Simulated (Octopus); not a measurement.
**LiBr under changes of volume**

One of the cells (20.812 Å³/atom); the others are scaled copies at fixed shape and fractional positions:

```
Br Li
1.0
     0.00000    2.75065    2.75065
     2.75065    0.00000    2.75065
     2.75065    2.75065    0.00000
Br Li
1 1
Direct
  0.50000 0.50000 0.50000
  0.00000 0.00000 0.00000
```

* Program: Octopus 16.4
* Functional: PBEsol
* Potentials or basis: pseudodojo_pbesol (PseudoDojo 0.4, PBEsol)
* Grid spacing: 0.139 Å
* k mesh: 8 × 8 × 8
* Occupations: fermi-dirac, width 0.05 eV
* Spin: no spin polarisation

```tsv
volume (Å³/atom)	energy over the lowest point (meV/atom)	gap on the mesh (eV)
19.563	0.00	5.04
19.979	0.52	4.94
20.395	2.79	4.85
20.812	?	?
21.228	10.31	4.68
21.644	15.59	4.60
22.060	21.67	4.53
```

What does the run at 20.812 Å³/atom give?

Energy over the lowest point 5.94 meV/atom; gap on the mesh 4.76 eV.

Worked out: A Birch-Murnaghan fit of order 3 (a polynomial in V^(-2/3)) to the other rows has its minimum at 19.59 Å³/atom with B0 = V·E''(V) = 29 GPa and B' = 5.6. It gives 5.99 meV/atom at 20.812 Å³/atom, against the run's 5.94. A straight line through the other rows of the gap, of slope -4.25 eV per unit of ln V (its deformation potential), gives 4.77 eV, against the run's 4.76.

Energies are extrapolated to zero smearing.

Spin-orbit coupling on Br is left out.

Run times: 7 timed runs behind this (PBEsol equation of state; inputs of 2 atoms) needed 5.4 to 7.7 min of wall time each (median 6.3 min), on one thread of AMD EPYC 7571. Launch command: `OMP_NUM_THREADS=1 octopus > out.log`. The hosts were shared with other jobs, which can slow a run.
